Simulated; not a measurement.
The system is CaVO3.

```xyz
5
Lattice="3.8304 0.0000 0.0000 0.0000 3.8304 0.0000 0.0000 0.0000 3.8304" Properties=species:S:1:pos:R:3 pbc="T T T"
V     1.9152    1.9152    1.9152
Ca    0.0000    0.0000    0.0000
O     0.0000    1.9152    1.9152
O     1.9152    0.0000    1.9152
O     1.9152    1.9152    0.0000
```

Measurements of this composition are mostly on another form, of space group No. 62.

* Program: an electronic-structure code
* Task: single point
* Functional: PBE
* Potentials or basis: built-in PAW
* Cutoff: 420 eV (not typed: the program's choice for these potentials)
* k mesh: 7 × 7 × 7
* Occupations: fermi-dirac, width 0.05 eV
* Spin: collinear spin, ferromagnetic start
* Starting moments: [2.0, 0.0, 0.0, 0.0, 0.0] μB

On this cell: pressure -4.6 GPa; largest force zero by symmetry; net moment 0.00 μB per cell; band gap on the k mesh none (metal or under the smearing width).

The same run follows on a disturbed copy (atoms moved at random, drawn with an rms of 0.05 Å):

```
CELL_PARAMETERS angstrom
3.83041 0.00000 0.00000
0.00000 3.83041 0.00000
0.00000 0.00000 3.83041
ATOMIC_POSITIONS crystal
V 0.49760 0.49354 0.50550
Ca 0.99873 0.99219 0.99976
O 0.00322 0.51185 0.49767
O 0.48105 0.99472 0.49399
O 0.49042 0.49091 0.99857
```

Problem. What changes?

Solution. The energy (extrapolated to zero smearing) moves by +9.5 meV/atom; pressure -4.4 GPa; largest force 0.864 eV/Å; net moment 0.00 μB per cell; band gap on the k mesh none (metal or under the smearing width).

Forces in eV/Å, atoms in the order of the input:
```
V   -0.153  0.174 -0.365
Ca   0.087 -0.043  0.067
O   -0.769 -0.377  0.109
O    0.506  0.234  0.177
O    0.330  0.012  0.012
```

Stress tensor (GPa, compression positive):
```
-4.49  0.14  0.03
 0.14 -4.41 -0.04
 0.03 -0.04 -4.42
```

Caveats: semilocal functionals often make such compounds metallic where correlation or magnetic order opens a gap, which also shifts bond lengths; the starting moments weren't kept.

Cost: of two timed runs behind this (PBE single point; inputs of 5 atoms), the shorter took 2.9 s of wall time and the longer 30 s, on 2 threads of AMD EPYC 7B13 (Zen 3). Launch command: `dft run input.yaml --threads 2 --pin off --max-ram 5120MiB --backend cpu --events-out ev --progress --plain --runs-dir out`. The hosts were shared, so the times are rough. The program was a development build.
